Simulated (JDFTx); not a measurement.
Input of a JDFTx 1.7.0 (patched build) run:

ZrS.in

```
lattice \
    0.0000000000     4.9605310771     4.9605310771 \
    4.9605310771     0.0000000000     4.9605310771 \
    4.9605310771     4.9605310771     0.0000000000
coords-type Lattice
ion Zr     0.0000000000     0.0000000000     0.0000000000 1
ion S      0.5000000000     0.5000000000     0.5000000000 1

ion-species pseudo/Zr.upf
ion-species pseudo/S.upf
elec-cutoff 33
elec-ex-corr gga-PBE
kpoint-folding 9 9 9
elec-smearing Fermi 0.0018374661
elec-n-bands 15
electronic-SCF nIterations 100 energyDiffThreshold 1e-08
electronic-minimize nIterations 30 energyDiffThreshold 1e-7
converge-empty-states yes
forces-output-coords Cartesian

dump-name run.$VAR
dump End Ecomponents EigStats BandEigs Kpoints Forces Stress
```

Potentials or basis: PseudoDojo-SR-PBE-0.5-standard.

Launch:

```bash
$ jdftx -c 1 -i ZrS.in -o ZrS.out
```

**Question.** Estimate the band gap on the k mesh.

**Answer.** None (metal or under the smearing width).

**Question.** What does it give for the pressure?

**Answer.** -1.6 GPa.

Caveat: the empty levels aren't tightly converged.

Run time: the PBE single point behind this (2 atoms in its input) needed 61 s (wall time) on one thread of Arm Neoverse V1. The host was shared with other jobs.
